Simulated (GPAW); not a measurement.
RuN2 in GPAW: the effect of functional

The system is RuN2.

```
Ru N
1.0
     4.11322    0.00000    0.00000
     0.00000    4.93130    0.00000
     0.00000    0.00000    2.71709
Ru N
2 4
Cartesian
  2.0566 2.4657 1.3585
  0.0000 0.0000 0.0000
  3.6171 2.9152 0.0000
  2.5527 0.4495 1.3585
  0.4961 2.0161 0.0000
  1.5605 4.4818 1.3585
```

The cell comes from a database or a generator and needn't be the stable form of this composition.

Alike in all runs:

- Program: GPAW 26.7.0
- Task: band structure
- Cutoff: 800 eV
- Basis: pw
- k mesh: 4 × 4 × 7
- Occupations: fermi-dirac, width 0.05 eV
- Spin: no spin polarisation

Problem. One run gave: pressure -14.2 GPa; largest force 0.14 eV/Å. Which functional did it use?
A. r2SCAN
B. PBEsol
C. LDA

Solution. B.

```tsv
functional	potentials or basis	pressure (GPa)	largest force (eV/Å)
r2SCAN	GPAW PAW data sets (gpaw-data 1.2.1)	-8.8	0.20
PBEsol	PAW data sets generated in the run's folder for this functional	-14.2	0.14
LDA	the program's PAW data sets (release 1.2.1) made for this functional	-22.0	0.11
```

Caveats: all runs use coarse meshes; the PAW data sets were made with another functional, which shifts forces and pressure a little (some runs).

Not every run made on this cell is shown here.

Wall-clock times with 6 atoms in the input: PBEsol band structure, 4.2 min on one thread of Arm Neoverse V2; LDA band structure, 4.2 min on one thread of Arm Neoverse V2; r2SCAN band structure, 9.3 min on one thread of Intel Xeon Platinum 8559C (Emerald Rapids). Each time covers all that its run computed. The hosts were shared with other jobs.
